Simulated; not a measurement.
**Two-dimensional strain map in WSe$_{2}$**

Theory: DFT PBEsol, scalar-relativistic, plane waves, PAW. Cutoff 420 eV, Γ-centred 12×12×2 k-points, Gaussian smearing of 0.05 eV. Spin–orbit coupling is left out, which can shift energies with elements as heavy as these. No spin polarisation. Energies are free energies at this smearing, counted from the undisturbed cell; pressure is positive in compression.

Zero of the scan (relaxed at this level; this form isn't the usual structure):

```
W Se
1.0
     3.27025    0.00000    0.00000
    -1.63513    2.83212    0.00000
     0.00000    0.00000   16.66122
W Se
1 2
Direct
  0.00000 0.00000 0.00000
  0.33333 0.66667 0.10040
  0.33333 0.66667 0.89960
```

The cell holds layers and no dispersion correction was added, so their binding is poorly described.

The cell is strained by p along both x and y and by q along z, fractional coordinates fixed. Points are written (p, q).

p was sampled at -0.030, -0.015, 0.000, 0.015, 0.030 and q at -0.030, -0.015, 0.000, 0.015, 0.030.

Task: Where on the computed points is the energy highest, and how high?

Result: At (-0.030, -0.030): 79.9 meV/atom.

Task: Away from (0, 0), which computed point is lowest?

Result: (0.000, 0.015): 3.7 meV/atom.

The map, in meV/atom:

```csv
p \ q,-0.030,-0.015,0.000,0.015,0.030
-0.030,79.9,54.2,37.5,29.3,29.0
-0.015,37.3,18.9,9.0,7.0,12.5
0.000,15.6,3.8,0.0,3.7,14.4
0.015,12.5,6.7,8.4,17.2,32.6
0.030,26.1,25.6,32.3,45.7,65.3
```

Time and hardware: 24 of the runs behind this (PBEsol single point; inputs of 3 atoms) took 5.6 to 8.6 s of wall time each (median 5.9 s), on 2 threads of Arm Neoverse V2. Launch command: `dft run input.yaml --threads 2 --pin off --max-ram 5120MiB --backend cpu --events-out ev --progress --plain --runs-dir out`. The hosts were shared, and the program was a development build.
